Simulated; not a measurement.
# BAs: an elastic constant from a strain scan

These are results of DFT PBE, scalar-relativistic, plane waves, PAW, not measurements. Cutoff 420 eV, Γ-centred 10×10×10 k-points, Gaussian smearing of 0.05 eV. No spin polarisation. Energies are free energies at this smearing, counted from the undisturbed cell; pressure is positive in compression.

The starting cell (relaxed at this level):

```
B As
1.0
     0.00000    2.40441    2.40441
     2.40441    0.00000    2.40441
     2.40441    2.40441    0.00000
B As
1 1
Direct
  0.00000 0.00000 0.00000
  0.75000 0.75000 0.75000
```

The cell is strained by ε times the Voigt pattern (0, 0, 0, 1, 0, 0) (xx, yy, zz, yz, xz, xy; engineering shear) with fractional coordinates fixed. The cell holds 2 atoms in V0 = 27.80 Å³. The stress column is τ = (1/V0) dE/dε, got from the stress tensor σ (compression positive) at each point as −det(1 + εP) σ : P(1 + εP)⁻¹, with P the pattern as a tensor.

```csv
ε,ΔE (meV/atom),τ (GPa)
-0.1312,121.949,-21.805
-0.1125,89.245,-18.526
-0.0937,61.661,-15.308
-0.0750,39.380,-12.173
-0.0562,22.053,-9.075
-0.0375,9.804,-6.033
-0.0187,2.440,-3.002
0.0000,0.000,0.000
0.0187,2.440,3.002
0.0375,9.804,6.033
0.0562,22.053,9.075
0.0750,39.380,12.173
0.0937,61.661,15.308
0.1125,89.245,18.526
0.1312,121.949,21.805
0.1500,?,?
```

Which combination of elastic constants does this scan measure, and how large is it?

For small ε, τ = τ0 + Kε with K = pᵀCp, which for this pattern is C44 in the cubic axes. The parabola through τ at ε = -0.0187, 0 and 0.0187 has slope K = 161 GPa at zero. The energies per cell, E = NΔE, of the same two points give K = 2[E(ε₊)/ε₊ − E(ε₋)/ε₋]/[(ε₊ − ε₋)V0] = 161 GPa, in agreement. These are clamped-ion values.

Predict the withheld row at ε = 0.1500 from the harmonic law, and compare.

ΔE = V0(τ0 ε + Kε²/2)/N = 156.684 meV/atom and τ = 24.08 GPa. The calculation gives 160.252 meV/atom and 25.16 GPa, a miss of 2.3 % of the harmonic energy, so the harmonic law still holds here.

Forces appear on the atoms along this scan, and letting them relax would lower the energy and soften the response.

Cost: 9 of the runs behind this (PBE single point; inputs of 2 atoms) needed 1.1 to 4.3 s of wall time each (median 2.8 s), on one thread of Intel Xeon 6975P-C (Granite Rapids). Launch command: `dft run input.yaml --threads 1 --pin off --max-ram 2560MiB --backend cpu --events-out ev --progress --plain --runs-dir out`. The hosts were shared, and the program was a development build.
